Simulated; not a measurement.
# SbSI: reading a single point

```yaml
crystal:
  lattice:
    - [8.44982, 0.00000, 0.00000]
    - [0.00000, 10.05220, 0.00000]
    - [0.00000, 0.00000, 4.14031]
  atoms:
    - { symbol: S, position: [0.83500, 0.06000, 0.25000] }
    - { symbol: S, position: [0.16500, 0.94000, 0.75000] }
    - { symbol: S, position: [0.33500, 0.44000, 0.25000] }
    - { symbol: S, position: [0.66500, 0.56000, 0.75000] }
    - { symbol: Sb, position: [0.11800, 0.13000, 0.25000] }
    - { symbol: Sb, position: [0.88200, 0.87000, 0.75000] }
    - { symbol: Sb, position: [0.61800, 0.37000, 0.25000] }
    - { symbol: Sb, position: [0.38200, 0.63000, 0.75000] }
    - { symbol: I, position: [0.51500, 0.82500, 0.25000] }
    - { symbol: I, position: [0.48500, 0.17500, 0.75000] }
    - { symbol: I, position: [0.01500, 0.67500, 0.25000] }
    - { symbol: I, position: [0.98500, 0.32500, 0.75000] }
```

The numbers come from plane-wave PAW DFT: a composed functional ({exchange: r2scan, correlation: pbe}), no spin polarisation, 500 eV, 3×3×6 Γ-centred k points, fermi-dirac occupations (width 0.1 eV). Nothing was relaxed.

(1) Is the cell too large or too small?

(2) Metal or insulator? Give the gap.

(3) Describe some of the short contacts.

(4) Which atom feels the largest force, and which way?

(5) What is the character of the valence top and the conduction bottom?

Origin: a database entry at a rescaled volume. Caveats: no spin-orbit coupling, which can shift this gap by tenths of an eV.

Results:

(1) The pressure is -1.5 GPa (compression positive), so with the atoms held at these fractions the cell would first shrink; the forces are large, so a full relaxation may end otherwise. The principal stresses -2.1, -1.4, -1.1 GPa differ, so its shape would change too.

(2) The gap is 2.15 eV, indirect (the least direct gap found is 2.24 eV). A semilocal functional usually gives too small a gap.

(3) S–Sb at 2.49 Å: least valence density 0.56 e/Å³ and ELF 0.60 there. I–Sb at 3.06 Å: least valence density 0.27 e/Å³ and ELF 0.44 there. I–S at 3.59 Å: least valence density 0.07 e/Å³ and ELF 0.05 there, a closed-shell (ionic or weak) contact. Both are smooth PAW fields, read partly inside the augmentation spheres.

(4) The largest is on S1 (and as large on other atoms): 1.42 eV/Å, components (0.95, -1.05, 0.00). It makes 64° with the line to a nearest neighbour, Sb5 at 2.49 Å.

(5) Within 0.7 eV of the edges, the states project mainly on I p (48 %) and S p (35 %) below the gap and on Sb p (63 %), I p (15 %) and S p (12 %) above it.

Cost: the run behind this (12 atoms in its input) took 5.4 min (wall time) on one thread (processor not recorded). The program was a development build.
